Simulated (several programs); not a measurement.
Cu₃SbS₄ (I-42m) from semi-empirical methods to plane-wave DFT

An 8-atom cell of Cu₃SbS₄ started from a crystallographic database, relaxed with r2SCAN in the unnamed code, was computed with several methods. Space group I-42m (No. 121), tetragonal; a = 5.370 Å, c = 10.746 Å in the conventional setting, 19.37 Å³ an atom. Cu has 4 S at 2.29 Å; Cu has 4 S at 2.30 Å; Sb has 4 S at 2.44 Å; S has 3 Cu at 2.29–2.30 Å and 1 Sb at 2.44 Å. (Simulation; spin polarisation is off.)

```cif
data_structure
_symmetry_space_group_name_H-M 'P 1'
_symmetry_Int_Tables_number 1
_cell_length_a 6.5794
_cell_length_b 6.5794
_cell_length_c 6.5794
_cell_angle_alpha 131.832
_cell_angle_beta 131.832
_cell_angle_gamma 70.494
_cell_volume 154.93
loop_
_atom_site_label
_atom_site_type_symbol
_atom_site_fract_x
_atom_site_fract_y
_atom_site_fract_z
_atom_site_occupancy
Cu1 Cu 0.25000 0.75000 0.50000 1
Cu2 Cu 0.75000 0.25000 0.50000 1
Cu3 Cu 0.50000 0.50000 0.00000 1
Sb1 Sb 0.00000 0.00000 0.00000 1
S1 S 0.60691 0.60691 0.47696 1
S2 S 0.39309 0.87005 0.00000 1
S3 S 0.12995 0.12995 0.52304 1
S4 S 0.87005 0.39309 0.00000 1
```

Gaps and times are for a single point on this cell; volume and bulk modulus come from each method's own relaxation or energy curve at fixed shape, which is too stiff where a cell has free coordinates or axes. Times are rough, from shared hosts (Arm Neoverse V1; Arm Neoverse V2; NVIDIA H100 80GB HBM3), and each method has its own mesh and cell size. A double dagger marks a value from a curve with shape and coordinates held. A star marks a curve whose lowest point is an end point. PM7 (MOPAC), GFN1-xTB (tblite), GFN2-xTB (tblite) treat a cluster of cells at its zone centre, which samples few k points: where these miss a band edge, the gap comes out too large for that reason alone. Gaps from k meshes are read at a limited set of points (mesh, symmetry points, PBE's band edges), so each method's own least gap may be somewhat smaller. xTB and the PM methods were fitted mostly to molecules, and can miss a solid's gap by electronvolts. Minimal bases can be far off for gaps. Times of the plane-wave ladder aren't listed, since it ran on unlike processors and cards. d marks a direct gap, i an indirect one (no mark: not told apart), a dash a value that wasn't computed or didn't pass its checks.

| method | kind | gap (eV) | own volume (Å³/atom) | bulk modulus (GPa) | atoms computed | processor time |
| --- | --- | --- | --- | --- | --- | --- |
| PBEsol | semilocal | – | 18.93 | – | 8 | – |
| GFN1-xTB (tblite) | tight binding | 0.29 | 20.43‡ | 86‡ | cluster | – |
| GFN2-xTB (tblite) | tight binding | 0.07 | – | – | cluster | – |
| light PBE (260 eV and a coarse mesh) | light plane-wave | overlap 0.28 | – | – | 8 | 12 s |
| LDA | semilocal | overlap 0.38 | 18.36 | – | 8 | – |
| PBE | semilocal | overlap 0.33 | 19.97 | 68‡ | 8 | – |
| PBE/SZV (CP2K) | small basis | overlap 0.59 | 21.28*‡ | 83*‡ | 8 | – |
| PBE+SOC | semilocal | overlap 0.31 | – | – | 8 | – |
| r2SCAN | semilocal | overlap 0.20 | 19.37 | 78‡ | 8 | – |
| PM7 (MOPAC) | semi-empirical | 5.04 | – | – | cluster | – |
| PBE/DZVP (CP2K) | small basis | overlap 0.34 | 20.37‡ | 65‡ | 8 | – |
| HSE06 | hybrid | 0.45 d | – | – | 8 | – |
| PBE0 | hybrid | 1.08 d | – | – | 8 | – |

Against HSE06 (0.45 eV) and with closed or daggered gaps left aside, the nearest gap at the points sampled is that of GFN1-xTB (tblite) (-0.16 eV) and the farthest that of PM7 (MOPAC) (+4.59 eV). HSE06 is only a yardstick of convenience, and nearness to it can be luck.

Volumes against r2SCAN's: PBEsol -2.3 %, LDA -5.2 %, PBE +3.1 %.

With PBE and r2SCAN the bands overlap or touch, or nearly. Semilocal functionals can close a real gap, so this doesn't show a metal; small gaps of other methods may in turn close between the points read or with spin-orbit coupling, and the solid may be a semimetal.

Only the rows marked +SOC include spin-orbit coupling.
